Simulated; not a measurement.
Input for the program (plane-wave DFT, PAW):

```yaml
crystal:
  lattice:
    - [-2.144516457, 2.144516457, 5.6076383921]
    - [2.144516457, -2.144516457, 5.6076383921]
    - [2.144516457, 2.144516457, -5.6076383921]
  atoms:
    - { symbol: Na, position: [0.0, 0.0, 0.0] }
    - { symbol: Ga, position: [0.3891728428, 0.3891728428, 0.0] }
    - { symbol: Ga, position: [0.6108271572, 0.6108271572, 0.0] }
    - { symbol: Ga, position: [0.75, 0.25, 0.5] }
    - { symbol: Ga, position: [0.25, 0.75, 0.5] }
basis:
  ecutwfc: 420
kpoints:
  mp_grid: { grid: [12, 12, 12] }
hamiltonian:
  xc: pbe
scf:
  occupations: { method: gaussian, width: 0.1 }
output:
  forces: true
  stress: true
  eigenvalues: true
relax:
  adjacent_minimum: "off"
  f_tol: 0.005
  max_steps: 80
  cell: { stress_tol: 0.05 }
```

It can be run as
```bash
dft run input.yaml --threads 1 --pin off --backend cpu --events-out ev --progress --plain --runs-dir out  # memory cap (--max-ram) not shown
```

The calculation used DFT PBE, scalar-relativistic, plane waves, PAW.

Abridged output:

```
Pseudopotentials: kind: paw
Pseudopotential: Na, paw, valence charge 9, recommended cutoff 420 eV (normal)
Pseudopotential: Ga, paw, valence charge 13, recommended cutoff 420 eV (normal)
Functional definition: PBE
Crystal: 5 atoms, lattice volume = 103.157 Å³
Basis set: ecut = 420 eV, 2011 PW (Γ), FFT grids on a1+a3, a2+a3, a3, exchange–correlation on 60×60×90 points (8 copies of the dense FFT grid, shifted against one another)
Bands: 37, of which v1, the nominal top of the filled ones, is band 31 counted from 1 (30 counted from 0)
Symmetry: 16 space group operations
Space group: I4/mmm (ITA 139), of the structure as read, at distance tolerance 4.7e-5 Å
k-points: 163 of 1728
Initial density: superposition of atomic densities (neutral atoms: chi_scale 0, normalization atom), corrected by the library's trained network
Initial wavefunctions: pseudopotential atomic-orbital guess
Functional: x = pbe(κ = 0.804, μ = 0.21951497), c = pbe(β = 0.06672455)
SCF iter   1: F=—  HF=-16619.234884 eV  |F-HF|=—  |Δ(HF+E_count)|=         —  Δρ=2.40e-3  dr2=2.80e-2  ethr=1.77e-3  ⟨swp⟩=5.9  Hψ=22554  notcnv=0
SCF iter   2: F=—  HF=-16619.228776 eV  |F-HF|=—  |Δ(HF+E_count)|=   6.11e-3  Δρ=1.67e-3  dr2=1.42e-2  ethr=4.60e-5  ⟨swp⟩=1.0  Hψ=7337  notcnv=0  defer=1
SCF iter   3: F=—  HF=-16619.226646 eV  |F-HF|=—  |Δ(HF+E_count)|=   2.13e-3  Δρ=1.32e-3  dr2=2.29e-3  ethr=2.33e-5  ⟨swp⟩=2.0  Hψ=10090  notcnv=0  defer=1
SCF iter   4: F=—  HF=-16619.225247 eV  |F-HF|=—  |Δ(HF+E_count)|=   1.40e-3  Δρ=4.81e-4  dr2=3.97e-4  ethr=3.75e-6  ⟨swp⟩=2.0  Hψ=10089  notcnv=0  defer=1
SCF iter   5: F=—  HF=-16619.225168 eV  |F-HF|=—  |Δ(HF+E_count)|=   7.93e-5  Δρ=2.21e-4  dr2=1.11e-4  ethr=6.50e-7  ⟨swp⟩=2.0  Hψ=10066  notcnv=0  defer=1
SCF iter   6: F=—  HF=-16619.225151 eV  |F-HF|=—  |Δ(HF+E_count)|=   1.73e-5  Δρ=1.56e-4  dr2=3.22e-5  ethr=1.82e-7  ⟨swp⟩=2.0  Hψ=10741  notcnv=0  defer=1
SCF iter   7: F=—  HF=-16619.225124 eV  |F-HF|=—  |Δ(HF+E_count)|=   2.66e-5  Δρ=8.59e-5  dr2=7.22e-6  ethr=5.27e-8  ⟨swp⟩=2.0  Hψ=10591  notcnv=0  defer=1
SCF iter   8: F=—  HF=-16619.225122 eV  |F-HF|=—  |Δ(HF+E_count)|=   1.72e-6  Δρ=3.04e-5  dr2=8.93e-7  ethr=1.18e-8  ⟨swp⟩=2.0  Hψ=10089  notcnv=0  defer=1
SCF iter   9: F=—  HF=-16619.225122 eV  |F-HF|=—  |Δ(HF+E_count)|=   1.76e-7  Δρ=1.23e-5  dr2=1.53e-7  ethr=1.46e-9  ⟨swp⟩=2.0  Hψ=10724  notcnv=0  defer=1
SCF iter  10: F=-16619.225122 eV  HF=-16619.225122 eV  |F-HF|=9.60e-10  |Δ(HF+E_count)|=   2.19e-8  Δρ=2.80e-6  dr2=1.01e-8  ethr=1.64e-10  ⟨swp⟩=8.3  Hψ=24398  notcnv=0
SCF 1 converged in 10 iterations: F = -16619.225122 eV  dr2 = 1.01e-8
relax step   1: F+E_penalty+E_count = -16619.22512202 eV  Δ(F+E_penalty+E_count) = +0.000e0 eV  max|allowed force component| = 3.067e-2 eV/Å  Δτ_max = 0.0000 Å  P = +0.254 GPa  Ω = 103.157 Å³  (10 SCF iters, dr2 threshold 1.00e-7 eV, accepted)
Crystal: 5 atoms, lattice volume = 103.321 Å³
Basis set: ecut = 420 eV, 2019 PW (Γ), FFT grids on a1+a3, a2+a3, a3, exchange–correlation on 60×60×90 points (8 copies of the dense FFT grid, shifted against one another)
Initial density: handed on by an earlier stage of this run
Initial wavefunctions: those handed on with the density
SCF iter   1: F=—  HF=-16619.228166 eV  |F-HF|=—  |Δ(HF+E_count)|=         —  Δρ=4.63e-4  dr2=1.71e-4  ethr=2.86e-7  ⟨swp⟩=2.0  Hψ=31102  notcnv=0
SCF iter   2: F=—  HF=-16619.228142 eV  |F-HF|=—  |Δ(HF+E_count)|=   2.48e-5  Δρ=2.80e-4  dr2=7.77e-5  ethr=2.80e-7  ⟨swp⟩=1.0  Hψ=6031  notcnv=0
SCF iter   3: F=—  HF=-16619.228129 eV  |F-HF|=—  |Δ(HF+E_count)|=   1.22e-5  Δρ=4.42e-5  dr2=3.33e-6  ethr=1.27e-7  ⟨swp⟩=2.1  Hψ=7311  notcnv=0
SCF iter   4: F=—  HF=-16619.228128 eV  |F-HF|=—  |Δ(HF+E_count)|=   1.27e-6  Δρ=3.65e-5  dr2=2.29e-6  ethr=8.20e-10  ⟨swp⟩=7.0  Hψ=29239  notcnv=0
SCF iter   5: F=—  HF=-16619.228128 eV  |F-HF|=—  |Δ(HF+E_count)|=   3.68e-7  Δρ=1.35e-5  dr2=5.24e-7  ethr=3.76e-9  ⟨swp⟩=2.3  Hψ=7888  notcnv=0
SCF iter   6: F=-16619.228128 eV  HF=-16619.228128 eV  |F-HF|=6.70e-8  |Δ(HF+E_count)|=   1.32e-7  Δρ=5.62e-6  dr2=6.88e-8  ethr=8.20e-10  ⟨swp⟩=4.0  Hψ=19853  notcnv=0
SCF 2 converged in 6 iterations: F = -16619.228128 eV  dr2 = 6.88e-8
relax step   2: F+E_penalty+E_count = -16619.22812767 eV  Δ(F+E_penalty+E_count) = -3.006e-3 eV  max|allowed force component| = 4.669e-2 eV/Å  Δτ_max = 0.0040 Å  P = +0.078 GPa  Ω = 103.321 Å³  energy of the carried Pulay correction = -3.573e-5 eV  (6 SCF iters, dr2 threshold 5.00e-7 eV, accepted)
Crystal: 5 atoms, lattice volume = 103.439 Å³
SCF iter   1: F=—  HF=-16619.228413 eV  |F-HF|=—  |Δ(HF+E_count)|=         —  Δρ=2.66e-4  dr2=3.72e-5  ethr=5.34e-8  ⟨swp⟩=2.8  Hψ=29169  notcnv=0
SCF iter   2: F=—  HF=-16619.228404 eV  |F-HF|=—  |Δ(HF+E_count)|=   9.22e-6  Δρ=1.46e-4  dr2=1.49e-5  ethr=5.34e-8  ⟨swp⟩=1.0  Hψ=6031  notcnv=0
SCF iter   3: F=—  HF=-16619.228404 eV  |F-HF|=—  |Δ(HF+E_count)|=   2.96e-8  Δρ=3.20e-5  dr2=1.15e-6  ethr=2.45e-8  ⟨swp⟩=2.1  Hψ=10256  notcnv=0
SCF iter   4: F=—  HF=-16619.228403 eV  |F-HF|=—  |Δ(HF+E_count)|=   7.96e-7  Δρ=1.66e-5  dr2=2.75e-7  ethr=1.88e-9  ⟨swp⟩=2.0  Hψ=10330  notcnv=0
SCF iter   5: F=-16619.228403 eV  HF=-16619.228403 eV  |F-HF|=1.27e-8  |Δ(HF+E_count)|=   6.01e-8  Δρ=3.24e-6  dr2=2.20e-8  ethr=2.68e-10  ⟨swp⟩=4.2  Hψ=20889  notcnv=0
SCF 3 converged in 5 iterations: F = -16619.228403 eV  dr2 = 2.20e-8
relax step   3: F+E_penalty+E_count = -16619.22840314 eV  Δ(F+E_penalty+E_count) = -2.755e-4 eV  max|allowed force component| = 2.053e-2 eV/Å  Δτ_max = 0.0041 Å  P = +0.029 GPa  Ω = 103.439 Å³  energy of the carried Pulay correction = -6.138e-5 eV  (5 SCF iters, dr2 threshold 1.64e-7 eV, accepted)
Crystal: 5 atoms, lattice volume = 103.495 Å³
SCF iter   1: F=—  HF=-16619.228433 eV  |F-HF|=—  |Δ(HF+E_count)|=         —  Δρ=8.58e-5  dr2=1.79e-6  ethr=2.66e-9  ⟨swp⟩=2.4  Hψ=27372  notcnv=0
SCF iter   2: F=—  HF=-16619.228425 eV  |F-HF|=—  |Δ(HF+E_count)|=   8.16e-6  Δρ=4.67e-5  dr2=6.50e-7  ethr=2.66e-9  ⟨swp⟩=1.0  Hψ=6031  notcnv=0
SCF iter   3: F=—  HF=-16619.228425 eV  |F-HF|=—  |Δ(HF+E_count)|=   1.87e-7  Δρ=7.61e-6  dr2=6.15e-8  ethr=1.07e-9  ⟨swp⟩=2.1  Hψ=10361  notcnv=0
SCF iter   4: F=—  HF=-16619.228425 eV  |F-HF|=—  |Δ(HF+E_count)|=   2.69e-8  Δρ=4.52e-6  dr2=2.87e-8  ethr=4.32e-11  ⟨swp⟩=4.1  Hψ=20953  notcnv=0
SCF iter   5: F=-16619.228425 eV  HF=-16619.228425 eV  |F-HF|=2.70e-9  |Δ(HF+E_count)|=  5.60e-10  Δρ=1.34e-6  dr2=5.79e-9  ethr=4.32e-11  ⟨swp⟩=4.0  Hψ=19317  notcnv=0
SCF 4 converged in 5 iterations: F = -16619.228425 eV  dr2 = 5.79e-9
relax step   4: F+E_penalty+E_count = -16619.22842495 eV  Δ(F+E_penalty+E_count) = -2.181e-5 eV  max|allowed force component| = 3.808e-4 eV/Å  Δτ_max = 0.0014 Å  P =  0.000 GPa  Ω = 103.495 Å³  energy of the carried Pulay correction = -7.369e-5 eV  (5 SCF iters, dr2 threshold 2.64e-8 eV, accepted)
Initial wavefunctions: pseudopotential atomic-orbital guess (no wavefunctions were taken with the density)
SCF iter   1: F=—  HF=-16619.226955 eV  |F-HF|=—  |Δ(HF+E_count)|=         —  Δρ=3.43e-4  dr2=2.58e-6  ethr=2.22e-7  ⟨swp⟩=2.2  Hψ=34874  notcnv=0
SCF iter   2: F=—  HF=-16619.228095 eV  |F-HF|=—  |Δ(HF+E_count)|=   1.14e-3  Δρ=1.74e-4  dr2=6.58e-7  ethr=4.24e-9  ⟨swp⟩=2.0  Hψ=10808  notcnv=0
SCF iter   3: F=—  HF=-16619.228484 eV  |F-HF|=—  |Δ(HF+E_count)|=   3.89e-4  Δρ=5.62e-6  dr2=8.30e-9  ethr=1.08e-9  ⟨swp⟩=2.0  Hψ=10815  notcnv=0
SCF iter   4: F=—  HF=-16619.228484 eV  |F-HF|=—  |Δ(HF+E_count)|=   2.77e-7  Δρ=1.34e-6  dr2=2.00e-9  ethr=1.36e-11  ⟨swp⟩=2.0  Hψ=11000  notcnv=0
SCF iter   5: F=—  HF=-16619.228484 eV  |F-HF|=—  |Δ(HF+E_count)|=   4.19e-9  Δρ=6.92e-7  dr2=1.08e-9  ethr=3.28e-12  ⟨swp⟩=2.0  Hψ=9291  notcnv=0
SCF iter   6: F=—  HF=-16619.228484 eV  |F-HF|=—  |Δ(HF+E_count)|=  6.98e-10  Δρ=3.28e-7  dr2=4.01e-10  ethr=1.78e-12  ⟨swp⟩=2.7  Hψ=11071  notcnv=0
SCF iter   7: F=—  HF=-16619.228484 eV  |F-HF|=—  |Δ(HF+E_count)|=  3.27e-11  Δρ=1.56e-7  dr2=7.82e-11  ethr=1.00e-12  ⟨swp⟩=1.9  Hψ=6357  notcnv=0
SCF iter   8: F=-16619.228484 eV  HF=-16619.228484 eV  |F-HF|=7.28e-12  |Δ(HF+E_count)|=  1.46e-11  Δρ=7.11e-8  dr2=8.07e-12  ethr=1.00e-12  ⟨swp⟩=4.0  Hψ=20898  notcnv=0
SCF 5 converged in 8 iterations: F = -16619.228484 eV  dr2 = 8.07e-12
SCF converged after 8 iterations
Free energy (F): -16619.228484 eV
Harris-Foulkes:  -16619.228484 eV  (|F-HF|=7.28e-12)
Internal energy: -16619.222535 eV  (E = F + TS)
E sigma→0 (E₀):  -16619.225510 eV
Entropy (-TS):   -0.005950 eV (-1.190 meV/atom)
Fermi energy:    7.630182 eV
--- Per-component energies (eV) ---
  E_band       = -431.513214
  E_kinetic    = 581.627008
  E_local      = -9211.617992  (includes V_loc(G=0)·N_el)
  E_nonlocal   = 1805.415858
  E_hartree    = 4172.197779
  E_xc         = -316.221673
  E_vxc        = -282.775264  (∫ρ·V_xc dr)
  E_paw        = -8208.870039  (= ΣΔE_a)
  E_vpaw       = -1668.557963  (= ΣTr[D̂ρ^β])
  E_aug_tail   = -0.000454  (compensation charges beyond the density's cutoff)
  E_ewald      = -5441.753022
  E_smearing   = -0.005950  (= −TS)
--- Forces (eV/Å), atoms counted from 1 ---
  atom   1  Na     0.00000000     0.00000000     0.00000000
  atom   2  Ga     0.00000000     0.00000000    -0.00038991
  atom   3  Ga     0.00000000     0.00000000     0.00038991
  atom   4  Ga     0.00000000     0.00000000     0.00000000
  atom   5  Ga     0.00000000     0.00000000     0.00000000
--- Stress (GPa, compression-positive) ---
        0.002221       0.000000       0.000000
        0.000000       0.002221       0.000000
        0.000000       0.000000      -0.006734
  P = ⅓ Tr σ = -0.0008 GPa (-0.008 kbar)
--- Band table (eV; the first three rows and the last of 163) ---
  k-point 0: bands = ["-44.9152", "-16.8392", "-16.8321", "-16.8321", "-7.3742", "-7.3678", "-7.3601", "-7.3601", "-7.3094", "-7.2271", "-7.2009", "-7.1965", "-7.1965", "-7.0821", "-7.0800", "-7.0382", "-6.9854", "-6.9850", "-6.9824", "-6.9824", "-6.9646", "-6.9162", "-6.9162", "-6.9003", "-2.6490", "2.1422", "2.8523", "5.6454", "6.1631", "6.1631", "8.6433", "8.6433", "9.3581", "9.9506", "10.8061", "14.0508", "14.0508"]
  k-point 1: bands = ["-44.9152", "-16.8391", "-16.8324", "-16.8324", "-7.3757", "-7.3609", "-7.3567", "-7.3474", "-7.3073", "-7.2314", "-7.2252", "-7.1942", "-7.1680", "-7.0819", "-7.0817", "-7.0396", "-7.0051", "-6.9879", "-6.9878", "-6.9760", "-6.9723", "-6.9312", "-6.9066", "-6.8881", "-2.5385", "2.1781", "2.8956", "4.6120", "5.8620", "7.4280", "7.9481", "8.1206", "9.9440", "10.7939", "11.4958", "12.5626", "14.1840"]
  k-point 2: bands = ["-44.9151", "-16.8389", "-16.8334", "-16.8332", "-7.3751", "-7.3479", "-7.3378", "-7.3220", "-7.3021", "-7.2458", "-7.2430", "-7.1919", "-7.1369", "-7.0856", "-7.0786", "-7.0575", "-7.0446", "-7.0021", "-6.9865", "-6.9779", "-6.9665", "-6.9489", "-6.8967", "-6.8757", "-2.2085", "2.2445", "2.9935", "3.5922", "5.4007", "7.0165", "7.2624", "9.1337", "10.6192", "11.2971", "12.1269", "12.8337", "13.3387"]
  k-point 162: bands = ["-44.9152", "-16.8394", "-16.8321", "-16.8321", "-7.3972", "-7.3628", "-7.3029", "-7.3029", "-7.2781", "-7.2781", "-7.2409", "-7.2216", "-7.2112", "-7.1659", "-7.1059", "-7.0194", "-6.9950", "-6.9950", "-6.9854", "-6.9744", "-6.9709", "-6.8771", "-6.8771", "-6.8548", "-2.2100", "-0.1598", "5.5283", "5.7531", "5.7531", "7.3274", "8.5484", "8.8010", "10.5848", "10.5848", "11.0515", "12.0052", "12.0052"]
--- Relaxed structure (4 steps of the walk, 4 accepted, 1 SCFs on fresh bases) ---
  F+E_penalty+E_count = -16619.22848445 eV   max|allowed force component| = 3.899e-4 eV/Å   (the final SCF, on the basis selected at the relaxed cell)
  cell:  # Å, volume = 103.4953 Å³
    - [-2.13656531, 2.13656531, 5.66798030]
    - [2.13656531, -2.13656531, 5.66798030]
    - [2.13656531, 2.13656531, -5.66798030]
  atoms:
    - { symbol: Na, position: [0.0, 0.0, 0.0] }
    - { symbol: Ga, position: [0.38928810, 0.38928810, 0.0] }
    - { symbol: Ga, position: [0.61071189, 0.61071189, 0.0] }
    - { symbol: Ga, position: [0.75, 0.25, 0.5] }
    - { symbol: Ga, position: [0.25, 0.75, 0.5] }
```

The relaxation met its thresholds.

Time and hardware: the PBE cell relaxation behind this (5 atoms in its input) took 2.5 min on one thread (processor not recorded). The program was a development build.
